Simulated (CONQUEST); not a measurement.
The system is HgSe.

```
Hg Se
1.0
     4.29780    0.00000    0.00000
     0.00000    4.29780    0.00000
     0.00000    0.00000    6.07800
Hg Se
2 2
Direct
  0.00944 0.00677 0.99851
  0.50944 0.50677 0.49851
  0.00518 0.50981 0.24465
  0.50518 0.00981 0.74465
```

The cell isn't the ideal one: atoms moved at random, drawn with an rms of 0.05 Å.

Base run:

| Item | Value |
| --- | --- |
| Program | CONQUEST 1.3 |
| Functional | PBE |
| Potentials or basis | PseudoDojo NC PBE, DZP, multi-site functions of range 3 bohr, grid cutoff 120 Ha |
| k mesh | 6 × 6 × 5 |
| Occupations | fermi-dirac, width 0.05 eV |
| Spin | no spin polarisation |

Its results: band gap on the k mesh 0.09 eV; pressure 3.3 GPa; largest force 0.066 eV/Å.

Question: The run is repeated on the same cell with these changes: potentials or basis from PseudoDojo NC PBE, DZP, multi-site functions of range 3 bohr, grid cutoff 120 Ha to PseudoDojo NC PBE, DZP, multi-site functions of range 5 bohr, grid cutoff 120 Ha. What comes out?

Answer: Band gap on the k mesh 0.21 eV; pressure 4.5 GPa; largest force 0.563 eV/Å.

Caveats: multi-site functions contract the basis, which raises the energy a little and makes forces and stress less exact; spin-orbit coupling is left out, which moves the levels of the heavy elements; an odd mesh through Γ misses points on the zone boundary, where band edges often lie; the basis of atomic orbitals isn't converged, which shifts pressures, moduli and gaps.

Time and hardware: of two timed runs behind this (PBE single point), the shorter took 36 s of wall time and the longer 48 s, on one thread of Intel Xeon Platinum 8488C (Sapphire Rapids). Launch command: `Conquest`. The hosts were shared with other jobs.
